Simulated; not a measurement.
This is a one-shot G0W0 calculation with a PAW code on BAs (F-43m) from a database of computed structures; the level of theory is G0W0@PBE with 44 empty bands, a screening cutoff of 80 eV and a 10×10×10 mesh. Cell and atoms come from a relaxation with r2SCAN.

```yaml
crystal:
  lattice:
    - [0.0, 2.3918674372, 2.3918674372]
    - [2.3918674372, 0.0, 2.3918674372]
    - [2.3918674372, 2.3918674372, 0.0]
  atoms:
    - { symbol: B, position: [0.25, 0.25, 0.25] }
    - { symbol: As, position: [0.0, 0.0, 0.0] }
kpoints:
  mp_grid: { grid: [10, 10, 10] }
hamiltonian:
  xc: pbe
scf:
  occupations: { method: fixed }
gw:
  n_empty_bands: 44
  ecut_chi: 80
  qp_bands: [v2, c2]
  qp_kpoints: band_edges
  screening: { model: contour_deformation }
```

Some lines of the output have been replaced by numbered gaps.
```
Pseudopotential: B, paw, valence charge 3, recommended cutoff 420 eV (normal)
Pseudopotential: As, paw, valence charge 15, recommended cutoff 420 eV (normal)
Functional definition: PBE
Crystal: 2 atoms, lattice volume = 27.368 Å³
Basis set: ecut = 420 eV, 531 PW (Γ)
Bands: 13, of which v1, the nominal top of the filled ones, is band 9 counted from 1 (8 counted from 0)
Symmetry: 24 space group operations
Space group: F-43m (ITA 216)
[1]
preconditioner: auto → none  [insulator: Δε(μ)=1.189 eV  ℏωp=20.1 eV]
SCF 1 converged in 6 iterations: F = -5012.102044 eV  dr2 = 1.94e-9
Free energy (F): -5012.102044 eV
Fermi energy:    11.058435 eV
--- G₀W₀: contour deformation, 7 samples at zero and on the imaginary axis and 2 off it, 1000 q-points, 44 empty bands' worth ---
    ik  band        ε_KS         Σx   Σc(E_QP)       V_xc       Z   E_QP_lin       E_QP  E_QP is
     0     8     11.0584   -16.2994     1.0724   -15.0312  0.7968    10.8625    10.8628  root
     0     9     11.0584   -16.2994     1.0724   -15.0312  0.7968    10.8625    10.8628  root
     0    10     14.3341    -9.2147    -4.0377   -13.7907  0.7953    14.8749    14.8725  root
     0    11     14.3341    -9.2147    -4.0377   -13.7907  0.7953    14.8749    14.8725  root
     1     8     10.7588   -16.2345     1.1420   -14.8807  0.7957    10.5467    10.5470  root
     1     9     10.7588   -16.2345     1.1420   -14.8807  0.7957    10.5467    10.5470  root
     1    10     14.4696    -9.4882    -4.1824   -14.2642  0.7919    15.0663    15.0632  root
     1    11     14.7297    -9.2149    -4.1654   -13.9369  0.7921    15.2892    15.2864  root
     2     8     10.1873   -16.3079     1.3623   -14.6927  0.7928     9.9340     9.9344  root
     2     9     10.1873   -16.3079     1.3623   -14.6927  0.7928     9.9340     9.9344  root
     2    10     14.2455    -9.7501    -4.2259   -14.5750  0.7918    14.8478    14.8445  root
     2    11     15.4461    -8.9419    -4.4704   -13.9958  0.7856    16.0335    16.0296  root
     3     8      9.6814   -16.4736     1.5942   -14.5872  0.7897     9.3886     9.3893  root
     3     9      9.6814   -16.4736     1.5942   -14.5872  0.7897     9.3886     9.3893  root
     3    10     13.9703    -9.9393    -4.1888   -14.7112  0.7930    14.5563    14.5534  root
     3    11  [2]
     4     8      9.3566   -16.6050     1.7490   -14.5389  0.7875     9.0387     9.0395  root
     4     9      9.3566   -16.6050     1.7490   -14.5389  0.7875     9.0387     9.0395  root
     4    10  [3]
     4    11     15.8843    -8.0640    -4.6631   -13.2503  0.7851    16.4109    16.4075  root
     5     8      9.2461   -16.6529     1.8022   -14.5252  0.7867     8.9198     8.9206  root
     5     9  [4]
     5    10     13.7233   -10.1263    -4.1490   -14.8463  0.7939    14.2970    14.2942  root
     5    11     15.8480    -7.9394    -4.6499   -13.0956  0.7864    16.3574    16.3542  root
     6     8     10.2310   -16.1075     1.2766   -14.5836  0.7934     9.9834     9.9837  root
     6     9     10.2310   -16.1075     1.2766   -14.5836  0.7934     9.9834     9.9837  root
     6    10     13.8341    -8.9016    -3.9632   -13.3706  0.7976    14.3419    14.3399  root
     6    11     15.3998    -9.2969    -4.3467   -14.2314  0.7867    15.9913    15.9875  root
     9     8      8.8030   -16.6810     1.8742   -14.4663  0.7830     8.4614     8.4625  root
     9     9      8.8991   -16.5296     1.8863   -14.2932  0.7843     8.5478     8.5489  root
     9    10     14.3047    -9.2453    -4.2568   -14.0441  0.7925    14.8495    14.8467  root
     9    11     15.7270    -8.4540    -4.6896   -13.6885  0.7832    16.2756    16.2719  root
    10     8      8.4015   -16.7462     2.0427   -14.3342  0.7797     8.0309     8.0322  root
    10     9      8.9240   -16.6089     1.9013   -14.3584  0.7845     8.5737     8.5747  root
    10    10     14.2764    -9.4508    -4.2848   -14.2962  0.7919    14.8399    14.8369  root
    10    11     15.7759    -8.0231    -4.6572   -13.1655  0.7858    16.2640    16.2611  root
  […]
```

The points are ik 0 = (0, 0, 0) (Γ), ik 1 = (0, 0, 0.100), ik 2 = (0, 0, 0.200), ik 3 = (0, 0, 0.300), ik 4 = (0, 0, 0.400), ik 5 = (0, 0, -1/2), ik 6 = (0, 0.100, 0.100), ik 9 = (0, 0.100, 0.400), ik 10 = (0, 0.100, -1/2), ik 13 = (0, 0.100, -0.200), ik 14 = (0, 0.100, -0.100), ik 15 = (0, 0.200, 0.200); band 9 is the last filled one.

**Question.** Give the withheld lines. They hold quasiparticle rows, the count of irreducible k points.

**Answer.**
```
[1]
k-points: 47 of 1000 (time reversal used)
[2]
     3    11     15.8528    -8.4483    -4.6505   -13.6629  0.7831    16.4208    16.4168  root
[3]
     4    10     13.7861   -10.0756    -4.1591   -14.8083  0.7937    14.3625    14.3597  root
[4]
     5     9      9.2461   -16.6529     1.8022   -14.5252  0.7867     8.9198     8.9206  root
```
The trailing digits, and the zero of the energies, depend on the potentials and thresholds.

It took 10 min on 1 × NVIDIA H100 80GB HBM3 with 4 threads of AMD EPYC 7R13 Processor (Zen 3), on a shared host, load about 11.8 per core; peak host memory 1.4 GiB.

(Simulation; spin polarisation is off.)

The runs are scalar-relativistic, without spin-orbit coupling.
